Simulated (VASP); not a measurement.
# Ti2C in VASP: relaxation of the atoms with optB86b-vdW

Aim: the relaxation of the atoms of Ti2C with optB86b-vdW.

All numbers are computed with VASP 6.6.1; they aren't measurements. Logs are shortened: lines on timing, memory, paths and dates and some standing lists are left out, and cuts for length are marked.

**1. The cell of the first run**

The cell holds a slab with vacuum, 9 atoms: a = 3.081 Å, b = 3.081 Å, c = 26.904 Å, α = 90.00°, β = 90.00°, γ = 120.00°.

**2. Relaxation of the atoms, optB86b-vdW (the (0 0 1) slab of Ti2C, cut from the database cell, not relaxed)**

INCAR reads:

```
AGGAC = 0.0 ; ALGO = Normal
DIPOL = 0.5 0.5 0.500 ; EDIFF = 1E-6
EDIFFG = -0.005 ; ENCUT = 520
GGA = MK ; IBRION = 2
IDIPOL = 3 ; ISIF = 2
ISMEAR = 0 ; LASPH = T
LCHARG = F ; LDIPOL = T
LREAL = F ; LUSE_VDW = T
LWAVE = F ; NELM = 80
NSW = 60 ; PARAM1 = 0.1234
PARAM2 = 1.0 ; PREC = Accurate
SIGMA = 0.05
```

KPOINTS reads:

```
k-points
0
Gamma
  10 10 1
```

POSCAR reads:

```
Ti2C
1.0
    3.0813963619      0.0000000000      0.0000000000
   -1.5406981811      2.6685675286      0.0000000000
    0.0000000000      0.0000000000     26.9043901702
Ti C
6 3
Selective dynamics
Direct
    0.3333333333      0.6666666667      0.2787649136  F F F
    0.6666666667      0.3333333333      0.3633923833  F F F
    0.0000000000      0.0000000000      0.4576862651  F F F
    0.3333333333      0.6666666667      0.5423137349  T T T
    0.6666666667      0.3333333333      0.6366076167  T T T
    0.0000000000      0.0000000000      0.7212350864  T T T
    0.0000000000      0.0000000000      0.3210786484  F F F
    0.6666666667      0.3333333333      0.5000000000  T T T
    0.3333333333      0.6666666667      0.6789213516  T T T
```

Potentials or basis: VASP PAW PBE potentials, release 64 (Ti_sv, C).

On the command line:

```console
cat potpaw_PBE.64/Ti_sv/POTCAR potpaw_PBE.64/C/POTCAR > POTCAR
mpirun -np 1 vasp_std > vasp.out
```

OUTCAR:

```text
EDIFF = 1E-6
   EDIFFG = -0.005
   ENCUT = 520
   GGA = MK
   IBRION = 2
   ISIF = 2
   ISMEAR = 0
   LASPH = T
   LREAL = F
   NELM = 80
   NSW = 60
   PREC = Accurate

 ion  position               nearest neighbor table
   1  0.333  0.667  0.279-   7 2.11   7 2.11   7 2.11   2 2.89   2 2.89   2 2.89
   2  0.667  0.333  0.363-   7 2.11   7 2.11   7 2.11   1 2.89   1 2.89   1 2.89
   3  0.000  0.000  0.458-   8 2.11   8 2.11   8 2.11   4 2.89   4 2.89   4 2.89
   4  0.333  0.667  0.542-   8 2.11   8 2.11   8 2.11   3 2.89   3 2.89   3 2.89
   5  0.667  0.333  0.637-   9 2.11   9 2.11   9 2.11   6 2.89   6 2.89   6 2.89
   6  0.000  0.000  0.721-   9 2.11   9 2.11   9 2.11   5 2.89   5 2.89   5 2.89
   7  0.000  0.000  0.321-   1 2.11   1 2.11   1 2.11   2 2.11   2 2.11   2 2.11
   8  0.667  0.333  0.500-   4 2.11   4 2.11   3 2.11   3 2.11   3 2.11   4 2.11
   9  0.333  0.667  0.679-   6 2.11   6 2.11   6 2.11   5 2.11   5 2.11   5 2.11

  LATTYP: Found a hexagonal cell.
 ALAT       =     3.0813963619
 C/A-ratio  =     8.7312331847

  Lattice vectors:

 A1 = (   3.0813963619,   0.0000000000,   0.0000000000)
 A2 = (  -1.5406981811,   2.6685675286,   0.0000000000)
 A3 = (   0.0000000000,   0.0000000000,  26.9043901702)

Analysis of symmetry for initial positions (statically):
=====================================================================
 Subroutine PRICEL returns:
 Original cell was already a primitive cell.

 Routine SETGRP: Setting up the symmetry group for a
 hexagonal supercell.

 Subroutine GETGRP returns: Found 12 space group operations
 (whereof  6 operations were pure point group operations)
 out of a pool of 24 trial point group operations.

The static configuration has the point symmetry C_3v.
 The point group associated with its full space group is D_3d.

Analysis of symmetry for dynamics (positions and initial velocities):
=====================================================================
 Subroutine PRICEL returns:
 Original cell was already a primitive cell.

 Routine SETGRP: Setting up the symmetry group for a
 hexagonal supercell.

 Subroutine GETGRP returns: Found 12 space group operations
 (whereof  6 operations were pure point group operations)
 out of a pool of 24 trial point group operations.

The dynamic configuration has the point symmetry C_3v.
 The point group associated with its full space group is D_3d.

Analysis of constrained symmetry for selective dynamics:
=====================================================================
 Subroutine PRICEL returns:
 Original cell was already a primitive cell.

 Routine SETGRP: Setting up the symmetry group for a
 hexagonal supercell.

 Subroutine GETGRP returns: Found  6 space group operations
 (whereof  6 operations were pure point group operations)
 out of a pool of 24 trial point group operations.

The constrained configuration has the point symmetry C_3v.

 Subroutine INISYM returns: Found  6 space group operations
 (whereof  6 operations are pure point group operations),
 and found     1 'primitive' translations

----------------------------------------------------------------------------------------

                                     Primitive cell

  volume of cell :     221.2325

  direct lattice vectors                    reciprocal lattice vectors
     3.081396362  0.000000000  0.000000000     0.324528195  0.187366441  0.000000000
    -1.540698181  2.668567529  0.000000000     0.000000000  0.374732882  0.000000000
     0.000000000  0.000000000 26.904390170     0.000000000  0.000000000  0.037168655

  length of vectors
     3.081396362  3.081396362 26.904390170     0.374732882  0.374732882  0.037168655

  position of ions in fractional coordinates (direct lattice)
     0.333333333  0.666666667  0.278764914
     0.666666667  0.333333333  0.363392383
     0.000000000  0.000000000  0.457686265
     0.333333333  0.666666667  0.542313735
     0.666666667  0.333333333  0.636607617
     0.000000000  0.000000000  0.721235086
     0.000000000  0.000000000  0.321078648
     0.666666667  0.333333333  0.500000000
     0.333333333  0.666666667  0.678921352

  ion indices of the primitive-cell ions
   primitive index   ion index
                 1           1
[... 44 lines left out ...]
  0.200000  0.100000  0.000000     12.000000
  0.300000  0.100000  0.000000     12.000000
  0.400000  0.100000  0.000000     12.000000
  0.200000  0.200000  0.000000      6.000000
  0.300000  0.200000  0.000000     12.000000
  0.400000  0.200000  0.000000      6.000000
  0.300000  0.300000  0.000000      6.000000
   k-points           NKPTS =     14   k-points in BZ     NKDIM =     14   number of bands    NBANDS=     50
   number of dos      NEDOS =    301   number of ions     NIONS =      9
   total plane-waves  NPLWV = 115200
   dimension x,y,z NGX =    24 NGY =   24 NGZ =  200
   dimension x,y,z NGXF=    48 NGYF=   48 NGZF=  400
   ions per type =               6   3
   NGX,Y,Z   is equivalent  to a cutoff of  12.95, 12.95, 12.36 a.u.
   NGXF,Y,Z  is equivalent  to a cutoff of  25.90, 25.90, 24.72 a.u.
 SYSTEM =  unknown system
   PREC   = accura    normal or accurate (medium, high low for compatibility)
   ISTART =      0    job   : 0-new  1-cont  2-samecut
   ICHARG =      2    charge: 1-file 2-atom 10-const
   ISPIN  =      1    spin polarized calculation?
   LNONCOLLINEAR =      F non collinear calculations
   LSORBIT =      F    spin-orbit coupling
   LASPH  =      T    aspherical Exc in radial PAW
   ENCUT  =  520.0 eV  38.22 Ry    6.18 a.u.   5.73  5.73 50.02*2*pi/ulx,y,z
   NELM   =     80;   NELMIN=  2; NELMDL= -5     # of ELM steps
   EDIFF  = 0.1E-05   stopping-criterion for ELM
   LREAL  =      F    real-space projection
   EDIFFG = -.5E-02   stopping-criterion for IOM
   NSW    =     60    number of steps for IOM
   IBRION =      2    ionic relax: 0-MD 1-quasi-New 2-CG
   NFREE  =      1    steps in history (QN), initial steepest desc. (CG)
   ISIF   =      2    stress and relaxation
   ISYM   =      2    0-nonsym 1-usesym 2-fastsym
   POTIM  = 0.5000    time-step for ionic-motion
   TEBEG  =    0.0;   TEEND  =   0.0 temperature during run
   PSTRESS=    0.0 pullay stress
   NELECT =      84.0000    total number of electrons
   NUPDOWN=      -1.0000    fix difference up-down
   EMIN   =  10.00;   EMAX   =-10.00  energy-range for DOS
   EFERMI =   0.00;   METHOD = LEGACY
   ISMEAR =     0;   SIGMA  =   0.05  broadening in eV -4-tet -1-fermi 0-gaus
   EFERMI_NEDOS =   21; number of points for ismear=-14 and -15
   IALGO  =     38    algorithm
   IMIX   =      4    mixing-type and parameters
     AMIX     =   0.40;   BMIX     =  1.00
     AMIX_MAG =   1.60;   BMIX_MAG =  1.00
  volume/ion in A,a.u.               =      24.58       165.88
  Fermi-wavevector in a.u.,A,eV,Ry     =   1.185455  2.240185 19.120305  1.405303
  Thomas-Fermi vector in A             =   2.321648
   LORBIT       =      0    0 simple, 1 ext, 2 COOP (PROOUT), +10 PAW based schemes
   GGA     = MK    functional components
   LHFCALC =     F    Hartree Fock is set to
   AEXX    =    0.0000 exact exchange contribution
   IVDW_NL    =     1    kernel type
   BPARAM     = 6.3000
   IVDW    =     0    specifies the selected vdW correction
   LEPSILON=     F    determine dielectric tensor
   LRPA    =     F    only Hartree local field effects (RPA)
 conjugate gradient relaxation of ions
 non-spin polarized calculation
 Gauss-broadening in eV      SIGMA  =   0.05
  energy-cutoff  :      520.00
  volume of cell :      221.23
 maximum number of plane-waves:      5988
 NGX is ok and might be reduce to    24
   NGX = 11   NGY = 11   NGZ =101

--------------------------------------- Ionic step        1  -------------------------------------------

 number of electron      83.9999976 magnetization

 Free energy of the ion-electron system (eV)
  ---------------------------------------------------
  ext. energy  EPLUGINS =         0.00000000
  ---------------------------------------------------
  free energy    TOTEN  =       -58.83311858 eV

  energy without entropy =      -58.82233717  energy(sigma->0) =      -58.82772787

------------------------ aborting loop because EDIFF is reached ----------------------------------------

  FORCE on cell =-STRESS in cart. coord.  units (eV):
  Direction    XX          YY          ZZ          XY          YZ          ZX
  --------------------------------------------------------------------------------------
  -------------------------------------------------------------------------------------
  Total       -2.7300944     -2.7300944     -1.4076027      0.0000000      0.0000000     -0.0000000
  in kB      -19.7714872    -19.7714872    -10.1939328      0.0000000      0.0000000     -0.0000000
  external PRESSURE =     -16.5789690 kB  Pullay stress =       0.0000000 kB
[... 118 lines left out ...]
  energy  without entropy=      -58.8347974800  energy(sigma->0) =      -58.84031695

Total vdW correction in eV:     13.1202089

 vacuum level on the upper side and lower side of the slab       (xc-potential included)        -0.017         0.008

 dipolmoment           0.000000      0.000000      0.001554 electrons x Angstroem

[... ionic steps 4 to 11 ...]

--------------------------------------- Ionic step       12  -------------------------------------------

 number of electron      83.9999978 magnetization

------------------------ aborting loop because EDIFF is reached ----------------------------------------
[... 85 lines left out ...]
--------------------------------------- Ionic step       14  -------------------------------------------

 number of electron      83.9999979 magnetization

 dipolmoment           0.000000      0.000000     -0.001894 electrons x Angstroem

 Free energy of the ion-electron system (eV)
  ---------------------------------------------------
  ext. energy  EPLUGINS =         0.00000000
  ---------------------------------------------------
  free energy    TOTEN  =       -58.84840441 eV

  energy without entropy =      -58.83741078  energy(sigma->0) =      -58.84290760

 E-fermi :   2.4355     XC(G=0):  -7.3492

 val. band max:        2.4219036886   @ k =   0.3000   0.1000   0.0000
 cond. band min:       2.4622445937   @ k =   0.4000   0.2000   0.0000
 fundamental gap:      0.0403409050
 Fermi energy:         2.4355084250

 k-point     1 :       0.0000    0.0000    0.0000
  band No.  band energies     occupation
      1     -54.2578      2.00000
      2     -54.2127      2.00000
      3     -54.1164      2.00000
      4     -54.0681      2.00000
      5     -54.0563      2.00000
      6     -54.0248      2.00000
[... 731 lines left out ...]
     49       4.4594      0.00000
     50       4.5132      0.00000

------------------------ aborting loop because EDIFF is reached ----------------------------------------

 vacuum level on the upper side and lower side of the slab       (xc-potential included)        -1.130        -1.038

  FORCE on cell =-STRESS in cart. coord.  units (eV):
  Direction    XX          YY          ZZ          XY          YZ          ZX
  --------------------------------------------------------------------------------------
  -------------------------------------------------------------------------------------
  Total       -2.3997702     -2.3997702     -0.7170699      0.0000000      0.0000000     -0.0000000
  in kB      -17.3792621    -17.3792621     -5.1930577      0.0000000      0.0000000     -0.0000000
  external PRESSURE =     -13.3171940 kB  Pullay stress =       0.0000000 kB
[... 28 lines left out ...]
  energy  without entropy=      -58.8374107835  energy(sigma->0) =      -58.84290760

Total vdW correction in eV:     13.1081487

 reached required accuracy - stopping structural energy minimisation

 vacuum level on the upper side and lower side of the slab         6.058         6.110
```

It took 46 min on 1 thread of AMD EPYC 9R45 (Zen 5), shared host; peak memory 0.92 GiB.

What came out:

```yaml
Free_energy: -58.8484 eV
Energy_gained_by_relaxing: 1.7 meV/atom
Ionic_steps: 14
Band_gap_on_the_k_mesh: none (metal or under the smearing width)
```

The path:
```tsv
step	energy change (eV)	largest force (eV/Å)	pressure (GPa)
1	0.0000	0.4438	-1.66
2	-0.0118	0.4406	-1.58
3	-0.0127	0.4399	-1.55
4	-0.0130	0.4397	-1.56
5	-0.0134	0.4393	-1.59
6	-0.0137	0.4392	-1.56
7	-0.0140	0.4391	-1.48
8	-0.0143	0.4397	-1.47
9	-0.0149	0.4401	-1.43
10	-0.0152	0.4412	-1.37
11	-0.0152	0.4404	-1.37
12	-0.0153	0.4405	-1.32
13	-0.0153	0.4404	-1.33
14	-0.0153	0.4402	-1.33
```

Final structure:
```yaml
crystal:
  lattice:
    - [3.08140, 0.00000, 0.00000]
    - [-1.54070, 2.66857, 0.00000]
    - [0.00000, 0.00000, 26.90439]
  atoms:
    - { symbol: Ti, position: [0.33333, 0.66667, 0.27876] }
    - { symbol: Ti, position: [0.66667, 0.33333, 0.36339] }
    - { symbol: Ti, position: [0.00000, 0.00000, 0.45769] }
    - { symbol: Ti, position: [0.33333, 0.66667, 0.54236] }
    - { symbol: Ti, position: [0.66667, 0.33333, 0.63449] }
    - { symbol: Ti, position: [0.00000, 0.00000, 0.71861] }
    - { symbol: C, position: [0.00000, 0.00000, 0.32108] }
    - { symbol: C, position: [0.66667, 0.33333, 0.49992] }
    - { symbol: C, position: [0.33333, 0.66667, 0.67828] }
```

Levels at points of the mesh, in eV from the Fermi level:
```tsv
k point	band 39	band 40	band 41	band 42	band 43	band 44
(0.00, 0.00, 0.00)	-0.54	-0.46	0.29	0.53	0.53	0.59
(0.50, 0.00, 0.00)	-1.26	-0.93	-0.87	0.27	0.34	0.41
```

Caveat: the PAW data sets were made with another functional, which shifts forces and pressure a little.
